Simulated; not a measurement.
Structure relaxation of Hf3N4

Level of theory: DFT PBE, scalar-relativistic, plane waves, PAW.

The start is a database structure of Hf3N4, space group R-3m (No. 166).

The final relaxation ran on this input, with the default PAW datasets:

```yaml
crystal:
  lattice:
    - [1.7045948734, 0.984148309, 8.4115924527]
    - [-1.7045948734, 0.984148309, 8.4115924527]
    - [0.0, -1.9682966181, 8.4115924527]
  atoms:
    - { symbol: Hf, position: [0.221991, 0.221991, 0.221991] }
    - { symbol: Hf, position: [0.778009, 0.778009, 0.778009] }
    - { symbol: Hf, position: [0.0, 0.0, 0.0] }
    - { symbol: "N", position: [0.621885, 0.621885, 0.621885] }
    - { symbol: "N", position: [0.867737, 0.867737, 0.867737] }
    - { symbol: "N", position: [0.132263, 0.132263, 0.132263] }
    - { symbol: "N", position: [0.378115, 0.378115, 0.378115] }
basis:
  ecutwfc: 420
kpoints:
  mp_grid: { grid: [12, 12, 12] }
hamiltonian:
  xc: pbe
scf:
  occupations: { method: gaussian, width: 0.02 }
output:
  forces: true
  stress: true
  eigenvalues: true
relax:
  adjacent_minimum: "off"
  f_tol: 0.01
  max_steps: 80
  cell: { stress_tol: 0.05 }
```

Launched as:

```bash
dft run input.yaml --threads 1 --pin off --max-ram 2560MiB --backend cpu --events-out ev --progress --plain --runs-dir out
```

The run took 9 min on 1 thread of Intel(R) Xeon(R) Platinum 8259CL CPU @ 2.50GHz (Skylake/Cascade Lake) (shared host), peak memory 0.93 GiB.

End of the output:

```
SCF converged after 5 iterations
Free energy (F): -48710.692950 eV
Harris-Foulkes:  -48710.692950 eV  (|F-HF|=0.00e0)
Internal energy: -48710.692950 eV  (E = F + TS)
E sigma→0 (E₀):  -48710.692950 eV
Fermi energy:    19.225780 eV
--- Per-component energies (eV) ---
  E_band       = 222.162518
  E_kinetic    = 1788.922586
  E_local      = -15976.337542  (includes V_loc(G=0)·N_el)
  E_nonlocal   = -3547.483568
  E_hartree    = 7433.996300
  E_xc         = -1141.875341
  E_vxc        = -1106.122382  (∫ρ·V_xc dr)
  E_paw        = -21290.912688  (= ΣΔE_a)
  E_vpaw       = 4195.190020  (= ΣTr[D̂ρ^β])
  E_aug_tail   = 0.000384  (compensation charges beyond the density's cutoff)
  E_ewald      = -15977.003080
  E_smearing   =  0.000000  (= −TS)
  E_closure    =  0.000000  (closes the sum)
  Σ components = -48710.692950   (vs F -48710.692950, Δ=0.00e0)
--- Forces (eV/Å), atoms counted from 1 ---
  atom   1  Hf     0.00000000     0.00000000     0.00006557
  atom   2  Hf     0.00000000     0.00000000    -0.00006557
  atom   3  Hf     0.00000000     0.00000000     0.00000000
  atom   4  N      0.00000000     0.00000000    -0.00006438
  atom   5  N      0.00000000     0.00000000     0.00006246
  atom   6  N      0.00000000     0.00000000    -0.00006246
  atom   7  N      0.00000000     0.00000000     0.00006438
  max |Σ_I F_I| component: 1.36e-20 eV/Å
--- Stress (GPa, compression-positive) ---
       -0.000644       0.000000       0.000000
        0.000000      -0.000644       0.000000
        0.000000       0.000000       0.002634
  P = ⅓ Tr σ = 0.0004 GPa (0.004 kbar)
--- Relaxed structure (7 steps of the walk, 7 accepted, 2 SCFs on fresh bases) ---
  F+E_penalty+E_count = -48710.69294953 eV   max|allowed force component| = 6.557e-5 eV/Å   (the final SCF, on the basis selected at the relaxed cell)
  cell:  # Å, volume = 85.2880 Å³
    - [1.706894, 0.985476, 8.450534]
    - [-1.706894, 0.985476, 8.450534]
    - [0.000000, -1.970951, 8.450534]
  atoms:
    - { symbol: Hf, position: [0.222028, 0.222028, 0.222028] }
    - { symbol: Hf, position: [0.777972, 0.777972, 0.777972] }
    - { symbol: Hf, position: [0.000000, 0.000000, 0.000000] }
    - { symbol: N, position: [0.621914, 0.621914, 0.621914] }
    - { symbol: N, position: [0.867729, 0.867729, 0.867729] }
    - { symbol: N, position: [0.132271, 0.132271, 0.132271] }
    - { symbol: N, position: [0.378086, 0.378086, 0.378086] }
```

Total energies depend on the potentials used, so only differences within one code and one set of settings carry meaning.

The result has space group R-3m (No. 166). Around Hf on Wyckoff site c (2 atoms of the primitive cell) lie 3 N at 2.04 Å, 1 N at 2.28 Å and 3 N at 2.59 Å; Hf on Wyckoff site a (1 atom of the primitive cell) is coordinated by 6 N at 2.27 Å; around N on Wyckoff site c (2 atoms of the primitive cell) lie 3 Hf at 2.27 Å and 3 Hf at 2.59 Å; N on Wyckoff site c (2 atoms of the primitive cell) has 3 Hf at 2.04 Å and 1 Hf at 2.28 Å.

Against the elements it lies at -1.508 eV/atom. The zero of energy is the elements' standard structures at the same level (N₂ as a molecule); no fitted shifts are applied.

Spin–orbit coupling is left out.

A structure relaxed within its symmetry needn't be a true minimum.